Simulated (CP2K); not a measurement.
The system is CuO.

```
CELL_PARAMETERS angstrom
2.90048 0.00000 0.00000
-0.19482 5.54059 0.00000
-1.13822 -2.25626 5.04529
ATOMIC_POSITIONS crystal
Cu 0.32133 0.95658 0.29054
Cu 0.67867 0.04342 0.70946
Cu 0.32256 0.52186 0.68365
Cu 0.67744 0.47814 0.31635
O 0.41767 0.70732 0.00990
O 0.41393 0.79268 0.65850
O 0.22494 0.34817 0.07342
O 0.94346 0.15183 0.25818
```

Base run:

| Quantity | Value |
| --- | --- |
| Program | CP2K 2026.2 |
| Functional | optB88-vdW |
| Potentials or basis | POTENTIAL_UZH Cu GTH-PBE-q11, O GTH-PBE-q6; DZVP-MOLOPT-PBE-GTH basis |
| Density cutoff | 11565 eV |
| k mesh | 7 × 4 × 4 |
| Occupations | fermi-dirac, width 0.05 eV |
| Spin | no spin polarisation |

Its results: band gap on the k mesh none (metal or under the smearing width); pressure 61.5 GPa; largest force 17.940 eV/Å.

Q: The run is repeated on the same cell with these changes: functional from optB88-vdW to TASK. What comes out?

A: Band gap on the k mesh none (metal or under the smearing width); pressure 52.0 GPa; largest force 15.598 eV/Å.

Caveats: the pressure on the cell as given is tens of GPa; the potentials were made for another functional, which shifts forces and pressure; the basis of atomic orbitals isn't converged, which shifts pressures, moduli and gaps; the run has no spin polarisation; semilocal functionals often make such compounds metallic where correlation or magnetic order opens a gap, which also shifts bond lengths.

Wall time of the runs with 8 atoms in the input: optB88-vdW single point, 1.9 min; TASK single point, 6.5 min. They ran on 2 MPI ranks of Arm Neoverse V2. Launch command: `OMP_NUM_THREADS=1 mpirun -n 2 cp2k.psmp -i cuo_scf.inp -o cuo_scf.out`. The times give a sense of scale, and aren't a controlled comparison. The hosts were shared, so the times are rough.
